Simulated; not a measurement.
## C on a Ti site in SrTiO3

Level of theory: PBEsol, no spin polarisation, scalar-relativistic; plane waves to 420 eV (PAW set soft_2), k-mesh 3×3×3.

The relaxed host crystal (Kohn–Sham gap 1.85 eV):

```
Sr Ti O
1.0
     3.89114    0.00000    0.00000
     0.00000    3.89114    0.00000
     0.00000    0.00000    3.89114
Sr Ti O
1 1 3
Cartesian
  0.0000 0.0000 0.0000
  1.9456 1.9456 1.9456
  1.9456 0.0000 1.9456
  1.9456 1.9456 0.0000
  0.0000 1.9456 1.9456
```

Supercell of 35 atoms, rows of the matrix [[-1,1,-1],[2,1,0],[0,-2,-1]] times the cell vectors; C on a Ti site at (0.500, 0.500, 0.500) in fractions of the cell above. Atoms are relaxed at the host's cell. The cell loses 1 of its 7 Ti, so this is a heavily doped crystal.

Task: How does the lattice relax around the defect, and where do the electrons go?

Result: Distances from the C atom (Å), by shell of the perfect crystal:

| shell | perfect crystal | relaxed, charge 0 |
| --- | --- | --- |
| 6 O | 1.95 | 1.77 |

```json
{"charge": "0", "gap of the cell on the mesh (eV)": "1.69", "carriers": "none in the bands"}
```

On this mesh the host's own supercell has a gap of 1.91 eV.

Formation energy of the neutral defect: 13.68 eV, taking atoms from and to the elements' standard states (no corrections for gases), so it belongs to those chemical potentials alone.

Relaxed cell at charge 0:

```
SrTiO3 C_Ti charge 0
1.0
    -3.8911    3.8911   -3.8911
     7.7823    3.8911    0.0000
     0.0000   -7.7823   -3.8911
Sr C Ti O
7 1 6 21
Direct
  0.8627 0.4250 0.1519
  0.1393 0.5624 0.8445
  0.5714 0.2857 0.4286
  0.4195 0.7017 0.5679
  0.7234 0.8698 0.2893
  0.0035 0.0091 0.0126
  0.2802 0.1464 0.7052
  0.0714 0.2857 0.4286
  0.3554 0.4297 0.1467
  0.7875 0.1417 0.7105
  0.6373 0.5676 0.8545
  0.9315 0.7116 0.5726
  0.2114 0.8598 0.2845
  0.5056 0.0038 0.0027
  0.2009 0.3506 0.2979
  0.4927 0.4961 0.9976
  0.9419 0.2208 0.5592
  0.7823 0.6392 0.7103
  0.0714 0.7857 0.4286
  0.3606 0.9322 0.1468
  0.6501 0.0753 0.8595
  0.3315 0.4163 0.6241
  0.6424 0.5675 0.3568
  0.0714 0.2857 0.9286
  0.9237 0.7167 0.0699
  0.2192 0.8548 0.7872
  0.5005 0.0039 0.5003
  0.8113 0.1551 0.2331
  0.1360 0.0902 0.3637
  0.4287 0.2140 0.0750
  0.8605 0.9271 0.6390
  0.7141 0.3575 0.7821
  0.0068 0.4812 0.4935
  0.2824 0.6444 0.2182
  0.5714 0.7857 0.9286
```

Caveats: semilocal functionals make gaps too small, which shifts levels too; small supercell, so energies and levels can be off by tenths of an eV; the atoms kept the symmetry of the start, so a distorted state could lie lower; C is far smaller than the atom it replaces and is held at the site's centre by symmetry, which is probably a saddle, so distances and energy may not be the defect's.

Carbon draws its six oxygen neighbours inwards, from 1.95 to 1.77 Å, yet the contacts remain much longer than ordinary C–O bonds. The octahedral cage, tied into the surrounding Ti–O network, cannot shrink enough to suit so small an atom. Carbon's compact 2s and 2p orbitals also favour a few short, strong bonds over six long ones; a shift towards three oxygens, giving a carbonate-like unit, would probably relieve this mismatch.

The absence of carriers follows from valence: carbon, like titanium, can supply four electrons to the oxygen framework, so the substitution is formally isovalent, even though C–O bonding is far more covalent than a C⁴⁺ ion implies. The gap narrows from 1.91 to 1.69 eV, but this alone does not reveal whether carbon-derived states or distortion of the host bands are responsible.

The large formation energy reflects the loss of strong Ti–O bonding without comparable C–O bonding in return. Oxidising conditions would lower the titanium contribution to this cost, though carbon's tendency to form CO₂ would counteract that gain.

Time and hardware: 4 of the runs behind this (inputs of 5 to 35 atoms) needed 1.3 to 36 s of wall time each, on 8 threads of Arm Neoverse V2. Of these: PBEsol cell relaxation (5 atoms), 2.6 s; PBEsol single point (35 atoms), 4.3 s; PBEsol relaxation (35 atoms), 36 s. Launch command: `dft run input.yaml --threads 8 --pin off --max-ram 16384MiB --backend cpu --events-out ev --progress --plain --runs-dir out`. This isn't a like-for-like benchmark. The machines were shared, so the times are rough. The program was a development build.
